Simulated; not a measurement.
This script drives the program's Python interface.

Script `pipeline_scge.py`:
```python
"""Relax ScGe, then bands and states at the relaxed cell."""

import dft as az
import numpy as np


def count_gap(report):
    # lowest empty less highest filled band, counting bands; zero where they overlap
    return max(report.get("gap_by_band_count_ev") or 0.0, 0.0)


def with_settings(crystal, spacing):
    return (
        crystal.calculation()
        .occupations("methfessel_paxton", width=0.1)
        .scf(tolerance=1e-09)
        .kpoints(spacing=spacing)
    )


def main() -> None:
    vectors = np.array([
        [2.004845, -5.050837, 0.0],
        [2.004845, 5.050837, 0.0],
        [0.0, 0.0, 3.774954],
    ])
    cell = (
        az.Lattice.of(vectors)
        .atom("Sc", (0.863009, 0.136991, 0.75))
        .atom("Sc", (0.136991, 0.863009, 0.25))
        .atom("Ge", (0.589507, 0.410493, 0.75))
        .atom("Ge", (0.410493, 0.589507, 0.25))
    )

    relaxed = with_settings(cell, 0.3).relax(cell=True, force_tolerance=0.01, max_steps=40).checkpoint(write="relax.run", compress=False).run()
    cell = np.asarray(relaxed.lattice.cell_ang)
    print("relaxed edges (A):", np.linalg.norm(cell, axis=1).round(4), " volume:", round(abs(np.linalg.det(cell)), 3), "A^3")
    for site in relaxed.lattice.sites:
        print(" ", site.symbol, np.round(site.position_frac, 4) + 0.0)

    final = az.Crystal.from_checkpoint("relax.run")
    out = with_settings(final, 0.22).functional("pbesol").stress().band_table().density_of_states(energy_step=0.05).run()
    report = out.report
    dos = out.density_of_states()
    print(f"pressure at the relaxed cell {np.trace(report['stress_gpa']) / 3:.3f} GPa, gap by band count {count_gap(report):.3f} eV")
    if count_gap(report) == 0:
        print("states/eV at the Fermi level:", round(float(np.interp(dos.fermi_ev, dos.energies_ev, dos.spin_summed_g_bin_mean_per_ev)), 3))


if __name__ == "__main__":
    main()
```

It is started by `python pipeline_scge.py`. How long does it take on 1 thread of Arm Neoverse V1, on a shared host, and how much memory does it need?

It took about 65 s, with a peak of 0.52 GiB, for 2 runs of the engine.

`python pipeline_scge.py` gives:
```text
DeckWarning: basis.ecutwfc = 420 eV, auto-derived from the records' recommended cutoffs: set by Sc (normal level)
DeckWarning: relax.cell: scf.convergence.dr2_threshold = 1e-9 eV is looser than the 4e-10 eV advised for a relaxation that steers and ends on the stress (1e-10 eV for each atom of the cell: 4). What an SCF threshold leaves in a stress goes as its square root, [...]
relaxed edges (A): [5.4442 5.4442 3.8024]  volume: 77.285 A^3
  Sc [0.8645 0.1355 0.75  ]
  Sc [0.1355 0.8645 0.25  ]
  Ge [0.5908 0.4092 0.75  ]
  Ge [0.4092 0.5908 0.25  ]
DeckWarning: crystal.checkpoint: the structure is that of relax.run, a `relax` run, at its step 5: its result, under pbe at a charge of 0 e; 4 atoms read, 0 with a starting moment [...]
DeckWarning: output.stress: scf.convergence.dr2_threshold = 1e-9 eV is looser than the 4e-10 eV advised for a printed stress (1e-10 eV for each atom of the cell: 4). What an SCF threshold leaves in a stress goes as its square root, and in the free energy as [...]
pressure at the relaxed cell -3.573 GPa, gap by band count 0.000 eV
states/eV at the Fermi level: 2.294
```
(Warnings from the package without file and line, shortened.)

Reading the output:
- The mesh is modest for a metal, so energies can be off by several to tens of meV an atom and pressures by half a GPa or more; differences at equal mesh fare better.
- Only differences from the Fermi energy are physical; the zero of the scale is a convention.
- A gap by band count of zero or less means overlapping bands, a metal.
- This cell is a computed structure, which may not be the phase found in nature.
- Levels are Kohn-Sham eigenvalues on this mesh, without spin-orbit coupling.
- Where the second run takes another functional or mesh than the relaxation, its pressure isn't zero; pressure is positive in compression.
- The computed bands are complete only to about 1.7 eV above the Fermi level; beyond that the density of states is undercounted.
